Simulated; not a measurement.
## Te2Mo: the effect of functional

Te2Mo, a slab with vacuum:

```
Te Mo
1.0
     3.48755    0.00000    0.00000
    -1.74378    3.02031    0.00000
     0.00000    0.00000   17.16632
Te Mo
2 1
Direct
  0.33333 0.66667 0.10214
  0.33333 0.66667 0.89786
  0.00000 0.00000 0.00000
```

The cell isn't the ideal one: volume scaled by 0.94.

Alike in all runs:

| Item | Value |
| --- | --- |
| Program | unnamed code |
| Task | single point |
| Potentials or basis | all-electron LAPW, scalar-relativistic |
| Cutoff | 251 eV (chosen from the basis error) |
| Basis error allowed | 0.002 eV/atom |
| k mesh | 9 × 9 × 2 |
| Occupations | fermi-dirac, width 0.05 eV |
| Spin | no spin polarisation |

| functional | gap on the mesh (eV) | largest force (eV/Å) |
| --- | --- | --- |
| LDA | 1.15 | 0.51 |
| PBEsol | ? | ? |
| r2SCAN | 1.23 | 0.98 |

Q: What does the run with functional PBEsol give?

A: gap on the mesh 1.15 eV; largest force 0.78 eV/Å.

Caveats: spin-orbit coupling is left out, which moves the levels of the heavy elements.

A k mesh can miss the band edges.

Wall time of the runs with 3 atoms in the input: LDA single point, 32 s on 2 threads of Arm Neoverse V2; r2SCAN single point, 36 s on 2 threads of Arm Neoverse V2; PBEsol single point, 48 s on 2 threads of Arm Neoverse V1. This isn't a like-for-like benchmark. The hosts were shared, so the times are rough. The program was a development build.
